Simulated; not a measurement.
# MoN2 (P1): convergence with wavefunction cutoff

Aim: find how far wavefunction cutoff must go before the results for MoN2 settle, at r2SCAN. This setting moves, with any that are tied to it; all else stays.

Program: an electronic-structure code. These are calculated values, not measurements. Logs are shortened: lines on timing, memory, paths and dates and some standing lists are left out, and cuts for length are marked.

### Step 1. The cell of the first run

The typed cell holds 6 atoms: a = 4.348 Å, b = 4.348 Å, c = 2.767 Å, α = 90.00°, β = 90.00°, γ = 90.00°.

The cell comes from a database or a generator and needn't be the stable form of this composition.

The cell isn't the ideal one: atoms moved at random, drawn with an rms of 0.05 Å.

### Step 2. With wavefunction cutoff 200 eV

input.yaml

```yaml
crystal:
  lattice:
    - [4.348053, 0.0, 0.0]
    - [0.0, 4.348053, 0.0]
    - [0.0, 0.0, 2.76746]
  atoms:
    - { symbol: Mo, position: [0.005457, 0.014411, -0.010548] }
    - { symbol: Mo, position: [0.503817, 0.503259, -0.001991] }
    - { symbol: "N", position: [0.615779, 0.885711, 0.495283] }
    - { symbol: "N", position: [0.383486, 0.115904, 0.497628] }
    - { symbol: "N", position: [0.106955, 0.613024, 0.508594] }
    - { symbol: "N", position: [0.877868, 0.3894, 0.487929] }
hamiltonian:
  xc: r2scan
  pseudopotentials: { kind: paw }
kpoints:
  mp_grid: { grid: [5, 5, 7] }
scf:
  occupations: { method: methfessel_paxton, width: 0.1 }
output:
  forces: true
  stress: true
  eigenvalues: true
basis:
  ecutwfc: "200 eV"
```

Potentials or basis: built-in PAW.

On the command line:

```console
dft run input.yaml --threads 2 --pin off --max-ram 5632MiB --backend cpu --events-out ev --progress --plain --runs-dir out
```

Run time: 7.2 s. Hardware: 2 threads of Arm Neoverse V1, shared host; peak memory 0.36 GiB.

Results:

- Free energy: -11454.2823 eV
- Pressure: -16.3 GPa
- Largest force: 3.086 eV/Å
- Band gap on the k mesh: none (metal or under the smearing width)

### Step 3. With wavefunction cutoff 250 eV

Changes to input.yaml since step 2:

```diff
@@ -24,2 +24,2 @@
 basis:
-  ecutwfc: "200 eV"
+  ecutwfc: "250 eV"
```

Potentials or basis: built-in PAW.

On the command line:

```console
dft run input.yaml --threads 2 --pin off --max-ram 5632MiB --backend cpu --events-out ev --progress --plain --runs-dir out
```

It took 7.6 s on 2 threads of Arm Neoverse V1, shared host; peak memory 0.38 GiB.

What came out:

```yaml
Free_energy: -11468.8675 eV
Pressure: -7.1 GPa
Largest_force: 1.262 eV/Å
Band_gap_on_the_k_mesh: none (metal or under the smearing width)
```

### Step 4. With wavefunction cutoff 300 eV

Changes to input.yaml since step 3:

```diff
@@ -24,2 +24,2 @@
 basis:
-  ecutwfc: "250 eV"
+  ecutwfc: "300 eV"
```

On the command line:

```console
dft run input.yaml --threads 2 --pin off --max-ram 5632MiB --backend cpu --events-out ev --progress --plain --runs-dir out
```

Wall time 9.5 s (2 threads of Arm Neoverse V1, shared host); peak memory 0.4 GiB.

Results:

```yaml
Free_energy: -11472.9520 eV
Pressure: -6.3 GPa
Largest_force: 1.385 eV/Å
Band_gap_on_the_k_mesh: none (metal or under the smearing width)
```

### Step 5. With wavefunction cutoff 350 eV

Changes to input.yaml since step 4:

```diff
@@ -24,2 +24,2 @@
 basis:
-  ecutwfc: "300 eV"
+  ecutwfc: "350 eV"
```

On the command line:

```console
dft run input.yaml --threads 2 --pin off --max-ram 5632MiB --backend cpu --events-out ev --progress --plain --runs-dir out
```

Run time: 13 s. Hardware: 2 threads of Arm Neoverse V1, shared host; peak memory 0.43 GiB.

What came out:

| Quantity | Value |
| --- | --- |
| Free energy | -11473.9086 eV |
| Pressure | -8.4 GPa |
| Largest force | 1.535 eV/Å |
| Band gap on the k mesh | none (metal or under the smearing width) |

### Step 6. With wavefunction cutoff 400 eV

Changes to input.yaml since step 5:

```diff
@@ -24,2 +24,2 @@
 basis:
-  ecutwfc: "350 eV"
+  ecutwfc: "400 eV"
```

Potentials or basis: built-in PAW.

On the command line:

```console
dft run input.yaml --threads 2 --pin off --max-ram 5632MiB --backend cpu --events-out ev --progress --plain --runs-dir out
```

Run time: 14 s. Hardware: 2 threads of Arm Neoverse V1, shared host; peak memory 0.47 GiB.

The run converged. Its results:

```
Free energy            : -11474.0882 eV
Pressure               : -8.7 GPa
Largest force          : 1.563 eV/Å
Band gap on the k mesh : none (metal or under the smearing width)
```

### Step 7. With wavefunction cutoff 450 eV

Changes to input.yaml since step 6:

```diff
@@ -24,2 +24,2 @@
 basis:
-  ecutwfc: "400 eV"
+  ecutwfc: "450 eV"
```

On the command line:

```console
dft run input.yaml --threads 2 --pin off --max-ram 5632MiB --backend cpu --events-out ev --progress --plain --runs-dir out
```

Run time: 15 s. Hardware: 2 threads of Arm Neoverse V1, shared host; peak memory 0.49 GiB.

The run converged. Its results:

```yaml
Free_energy: -11474.1203 eV
Pressure: -8.7 GPa
Largest_force: 1.564 eV/Å
Band_gap_on_the_k_mesh: none (metal or under the smearing width)
```

### Step 8. With wavefunction cutoff 500 eV

Changes to input.yaml since step 7:

```diff
@@ -24,2 +24,2 @@
 basis:
-  ecutwfc: "450 eV"
+  ecutwfc: "500 eV"
```

On the command line:

```console
dft run input.yaml --threads 2 --pin off --max-ram 5632MiB --backend cpu --events-out ev --progress --plain --runs-dir out
```

It took 18 s on 2 threads of Arm Neoverse V1, shared host; peak memory 0.46 GiB.

The run converged. Its results:

```yaml
Free_energy: -11474.1278 eV
Pressure: -8.7 GPa
Largest_force: 1.564 eV/Å
Band_gap_on_the_k_mesh: none (metal or under the smearing width)
```

### Step 9. With wavefunction cutoff 600 eV

Changes to input.yaml since step 8:

```diff
@@ -24,2 +24,2 @@
 basis:
-  ecutwfc: "500 eV"
+  ecutwfc: "600 eV"
```

Potentials or basis: built-in PAW.

On the command line:

```console
dft run input.yaml --threads 2 --pin off --max-ram 5632MiB --backend cpu --events-out ev --progress --plain --runs-dir out
```

Wall time 23 s (2 threads of Arm Neoverse V1, shared host); peak memory 0.51 GiB.

It converged, with:

| Quantity | Value |
| --- | --- |
| Free energy | -11474.1378 eV |
| Pressure | -8.7 GPa |
| Largest force | 1.563 eV/Å |
| Band gap on the k mesh | none (metal or under the smearing width) |

### Step 10. With wavefunction cutoff 800 eV

Changes to input.yaml since step 9:

```diff
@@ -24,2 +24,2 @@
 basis:
-  ecutwfc: "600 eV"
+  ecutwfc: "800 eV"
```

Potentials or basis: built-in PAW.

On the command line:

```console
dft run input.yaml --threads 2 --pin off --max-ram 5632MiB --backend cpu --events-out ev --progress --plain --runs-dir out
```

The log of the run:

```text
Warning: RAYON_NUM_THREADS=2 ignored (pool sized by the plan → 2); use --threads N
Engine: dft, aarch64-unknown-linux-gnu
Pseudopotentials: kind: paw
Pseudopotential: Mo, paw, valence charge 14, recommended cutoff 500 eV (meta_gga), Mo.paw
Pseudopotential: N, paw, valence charge 5, recommended cutoff 500 eV (meta_gga), N.paw
Functional definition: r2SCAN
  parameter k0 = 0.174
  parameter k1 = 0.065
  parameter a1 = 4.9479
  exchange = r2scan_x(k0 = k0, k1 = k1, a1 = a1)
  correlation = r2scan_c
Crystal: 6 atoms, lattice volume = 52.320 Å³
Basis set: ecut = 800 eV, 2697 PW (Γ), exchange–correlation on 180×180×108 points (64 copies of the dense FFT grid, shifted against one another)
Bands: 30, of which v1, the nominal top of the filled ones, is band 24 counted from 1 (23 counted from 0)
Symmetry: 1 space group operations
Space group: P1 (ITA 1), of the structure as read, at distance tolerance 3.7e-5 Å
k-points: 88 of 175 (time reversal used)
Non-local potential: Mo, projectors of the file, l = 0: 3, l = 1: 2, l = 2: 2, l = 3: 1
Non-local potential: N, projectors of the file, l = 0: 2, l = 1: 2, l = 2: 1
PAW form: soft (Blöchl's): semilocal exchange-correlation on the pseudo side does not see the compensation charge
PAW frozen core: Mo, regenerated for the run's functional (the file was generated under x = pbe(κ = 0.804, μ = 0.2195149727645171), c = pbe(β = 0.06672455060314922))
PAW frozen core: N, regenerated for the run's functional (the file was generated under x = pbe(κ = 0.804, μ = 0.2195149727645171), c = pbe(β = 0.06672455060314922))
PAW one-centre angular grid: Mo, 590 points (default); XC on 160 Gauss nodes
PAW one-centre angular grid: N, 302 points (default); XC on 160 Gauss nodes
Initial density: superposition of atomic densities (neutral atoms: chi_scale 0, normalization atom), corrected by the library's trained network
Initial wavefunctions: pseudopotential atomic-orbital guess
Functional: x = r2scan, c = r2scan; τ floored in thin density (d = 2e-4 eV/Å³)
SCF iter   1: F=—  HF=-11474.065960 eV  |F-HF|=—  |Δ(HF+E_count)|=         —  Δρ=2.93e-2  dr2=6.08e-1  dr2_τ=6.03e-1  ethr=1.77e-3  ⟨swp⟩=5.3  Hψ=10715  notcnv=0
preconditioner: auto → Kerker (q_TF=auto, 2.689 Å⁻¹)  [metal: Δε(μ)=0.027 eV  Ē_g=10.639 eV  σ=0.100 eV  W_gap=0.22  n_scr=10 (ndim 8)  ℏωp=29.0 eV  f_vac=0.000  D(μ)=3.07/eV (n_scr^D=38)]
SCF iter   2: F=—  HF=-11474.137354 eV  |F-HF|=—  |Δ(HF+E_count)|=   7.14e-2  S|Δr|=    0.00e0  Δρ=1.01e-2  dr2=2.24e-2  dr2_τ=2.25e-2  ethr=1.27e-3  ⟨swp⟩=2.9  Hψ=5067  notcnv=0  defer=117
SCF iter   3: F=—  HF=-11474.141712 eV  |F-HF|=—  |Δ(HF+E_count)|=   4.36e-3  S|Δr|=    0.00e0  Δρ=5.43e-3  dr2=6.42e-3  dr2_τ=4.41e-4  ethr=4.66e-5  ⟨swp⟩=2.1  Hψ=4234  notcnv=0  defer=117
SCF iter   4: F=—  HF=-11474.143630 eV  |F-HF|=—  |Δ(HF+E_count)|=   1.92e-3  S|Δr|=    0.00e0  Δρ=8.17e-4  dr2=3.36e-4  dr2_τ=7.13e-5  ethr=1.34e-5  ⟨swp⟩=2.5  Hψ=3862  notcnv=0  defer=117
SCF iter   5: F=—  HF=-11474.143781 eV  |F-HF|=—  |Δ(HF+E_count)|=   1.51e-4  S|Δr|=    0.00e0  Δρ=4.54e-4  dr2=1.94e-4  dr2_τ=2.51e-5  ethr=7.00e-7  ⟨swp⟩=2.2  Hψ=4074  notcnv=0  defer=117
SCF iter   6: F=—  HF=-11474.143783 eV  |F-HF|=—  |Δ(HF+E_count)|=   1.50e-6  S|Δr|=    0.00e0  Δρ=1.82e-4  dr2=2.52e-5  dr2_τ=3.37e-6  ethr=4.03e-7  ⟨swp⟩=2.3  Hψ=3141  notcnv=0  defer=117
SCF iter   7: F=—  HF=-11474.143787 eV  |F-HF|=—  |Δ(HF+E_count)|=   3.95e-6  S|Δr|=    0.00e0  Δρ=5.68e-5  dr2=1.50e-6  dr2_τ=2.33e-7  ethr=5.24e-8  ⟨swp⟩=2.3  Hψ=3591  notcnv=0  defer=117
SCF iter   8: F=—  HF=-11474.143787 eV  |F-HF|=—  |Δ(HF+E_count)|=   5.75e-7  S|Δr|=    0.00e0  Δρ=1.71e-5  dr2=1.51e-7  dr2_τ=1.92e-8  ethr=3.13e-9  ⟨swp⟩=2.0  Hψ=3941  notcnv=0  defer=117
SCF iter   9: F=-11474.143787 eV  HF=-11474.143787 eV  |F-HF|=2.93e-10  |Δ(HF+E_count)|=   5.96e-8  S|Δr|=    0.00e0  Δρ=3.97e-6  dr2=9.08e-9  dr2_τ=7.70e-10  ethr=2.08e-10  ⟨swp⟩=9.5  Hψ=10397  notcnv=0
SCF 1 converged in 9 iterations: F = -11474.143787 eV  dr2 = 9.08e-9
SCF converged after 9 iterations
Stability not checked: this state was not tested for a lower state beside it, because cold or Methfessel-Paxton smearing, or corrected tetrahedra, fill the levels in a way that the test cannot read (fill_not_monotonic; see scf.lower_state_search)
Free energy (F): -11474.143787 eV
Harris-Foulkes:  -11474.143787 eV  (|F-HF|=2.93e-10)
Internal energy: -11474.144149 eV  (E = F + TS)
E sigma→0 (E₀):  -11474.143878 eV
Entropy (-TS):   0.000362 eV (0.060 meV/atom)
Fermi energy:    18.732290 eV
Step filling:    the computed levels leave a gap of 0.0015 eV = 0.0 smearing widths at the electron count; against every level under it full and every level over it empty, smearing changes F+E_penalty+E_count by -0.317 meV and its σ→0 estimate by -0.407 meV
--- Per-component energies (eV) ---
  E_band       = -61.477885
  E_kinetic    = 1405.221375
  E_local      = -2027.041351  (includes V_loc(G=0)·N_el)
  E_nonlocal   = 463.611694
  E_hartree    = 628.492106
  E_xc         = -595.140712
  E_vxc        = -848.953808  (∫ρ·V_xc dr)
  E_paw        = -6947.219341  (= ΣΔE_a)
  E_vpaw       = -363.780106  (= ΣTr[D̂ρ^β])
  E_aug_tail   = 0.000005  (compensation charges beyond the density's cutoff)
  E_vtau       = 52.480064  (kinetic-family band-sum trace: ∫τ·v_τ [+ j·A + Jᵃ·Aᵃ] dr)
  E_ewald      = -4401.507260
  E_core_change = -0.560666  (= ΣΔE_core)
  E_smearing   = 0.000362  (= −TS)
  E_closure    = 0.000000  (closes the sum)
  Σ components = -11474.143787   (vs F -11474.143787, Δ=0.00e0)
--- Forces (eV/Å), atoms counted from 1 ---
  atom   1  Mo    -0.34884427    -1.02459549     0.04503355
  atom   2  Mo    -1.00544306    -0.10662544    -0.02135002
  atom   3  N     -0.96755191     0.84641417     0.06659613
  atom   4  N      0.84666556    -0.77608270    -0.09746314
  atom   5  N      0.22026355     0.29566034    -0.52760843
  atom   6  N      1.25492340     0.76525010     0.53478214
  max |Σ_I F_I| component: 2.10e-5 eV/Å
--- Stress (GPa, compression-positive) ---
       -9.870064       0.093348      -0.215454
        0.093346      -9.264619      -0.435181
       -0.215454      -0.435181      -7.145333
  P = ⅓ Tr σ = -8.7600 GPa (-87.600 kbar)
--- Band table (eV; the first three rows and the last of 88) ---
  k-point 0: bands = ["-45.3353", "-45.2714", "-18.7838", "-18.7800", "-18.4363", "-18.4323", "-18.3710", "-18.3009", "-3.4457", "-1.9258", "5.5933", "5.6857", "9.9921", "10.5264", "11.5494", "12.5555", "12.7005", "13.8635", "14.6947", "14.8407", "15.4962", "15.7514", "16.3146", "17.0675", "19.4010", "19.4486", "19.7809", "20.4146", "21.0158", "24.4927"]
  k-point 1: bands = ["-45.3147", "-45.2517", "-18.7533", "-18.7495", "-18.5699", "-18.4787", "-18.4142", "-18.4099", "-3.2165", "-1.7738", "5.3768", "5.4750", "10.1956", "10.8171", "11.9661", "12.1408", "12.3344", "12.4172", "13.4379", "15.6155", "15.6593", "16.4167", "16.6063", "17.5374", "19.8550", "19.9953", "20.0730", "20.4781", "21.3217", "23.9016"]
  k-point 2: bands = ["-45.2681", "-45.2070", "-18.9986", "-18.8653", "-18.6836", "-18.6796", "-18.3645", "-18.3597", "-2.6777", "-1.4002", "4.9010", "5.0110", "10.0208", "10.4139", "11.1763", "11.3302", "11.7882", "11.9791", "14.0296", "15.9703", "15.9889", "17.0170", "17.4585", "18.5130", "20.5746", "20.6343", "21.0181", "21.1784", "22.1288", "22.4763"]
  k-point 87: bands = ["-45.2921", "-45.2738", "-18.7633", "-18.6799", "-18.5331", "-18.5192", "-18.4983", "-18.4253", "-2.5395", "-2.0116", "4.7987", "4.9801", "9.4098", "10.2159", "12.3005", "12.5612", "12.6520", "13.5923", "14.5400", "15.0910", "16.0741", "16.4114", "17.5710", "18.0979", "18.8323", "19.3018", "20.6727", "21.0059", "21.6776", "22.3107"]
```

Wall time 41 s (2 threads of Arm Neoverse V1, shared host); peak memory 0.67 GiB.

Results:

- Free energy: -11474.1438 eV
- Pressure: -8.8 GPa
- Largest force: 1.564 eV/Å
- Band gap on the k mesh: none (metal or under the smearing width)

### Step 11. Summary

```
wavefunction cutoff  energy less the tightest run, at zero smearing (meV/atom)  pressure (GPa)  largest force (eV/Å)  SCF cycles  CPU time (s)  peak memory (GiB)
             200 eV                                                    3310.25          -16.25                 3.086          10            14               0.36
             250 eV                                                     879.36           -7.09                 1.262           9            15               0.38
             300 eV                                                     198.64           -6.34                 1.385           9            19                0.4
             350 eV                                                      39.19           -8.39                 1.535           9            25               0.43
             400 eV                                                       9.27           -8.70                 1.563           9            27               0.47
             450 eV                                                       3.91           -8.71                 1.564           9            30               0.49
             500 eV                                                       2.66           -8.71                 1.564           9            35               0.46
             600 eV                                                       1.00           -8.74                 1.563           9            46               0.51
             800 eV                                                       0.00           -8.76                 1.564           9            81               0.67
```

Against the tightest run, the pressure stays within 0.1 GPa from 400 eV on; the largest force stays within 0.005 eV/Å from 400 eV on. Not settled before the last step: the energy (to 1 meV/atom). The tightest run that finished is the yardstick and may itself not be fully converged.

Caveats: the PAW data sets come from PBE, with cores solved anew for the run's functional, which leaves a small shift of forces and pressure.
